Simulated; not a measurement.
A run of the program:

The input input:

```
crystal:
  lattice:
    - [2.8060795107, 0.0, 0.0]
    - [-1.4030397553, 2.4301361413, 0.0]
    - [0.0, 0.0, 4.483946]
  atoms:
    - { symbol: Ir, position: [0.0, 0.0, 0.5] }
    - { symbol: W, position: [0.6666666667, 0.3333333333, 0.0] }
hamiltonian:
  xc: hse06
  pseudopotentials: { kind: paw }
kpoints:
  mp_grid: { grid: [6, 6, 3] }
  band_path:
    path:
      - [[0.0, 0.0, 0.0], [0.5, 0.0, 0.0], [0.3333333333, 0.3333333333, 0.0], [0.0, 0.0, 0.0], [0.0, 0.0, 0.5], [0.5, 0.0, 0.5], [0.3333333333, 0.3333333333, 0.5], [0.0, 0.0, 0.5]]
      - [[0.5, 0.0, 0.5], [0.5, 0.0, 0.0]]
      - [[0.3333333333, 0.3333333333, 0.0], [0.3333333333, 0.3333333333, 0.5]]
    npoints: 4
scf:
  occupations: { method: fermi_dirac, width: 0.05 }
  n_extra_bands: 6
output:
  forces: true
  stress: true
  eigenvalues: true
  fatbands: false
  write_density: true
  write_potential: true
  elf: true
  volumetric_format: npy
```

Hardware: 1 × NVIDIA H100 80GB HBM3 with 2 threads of AMD EPYC 7R13 Processor (Zen 3) (shared host).

Problem. How long does it take, and how much memory?

Solution. Wall time 24 s on 1 × NVIDIA H100 80GB HBM3 with 2 threads of AMD EPYC 7R13 Processor (Zen 3), with other jobs on the host, peak memory 1.9 GiB. Counts: scf iterations 19, plane waves 603, k points 14, bands 22.
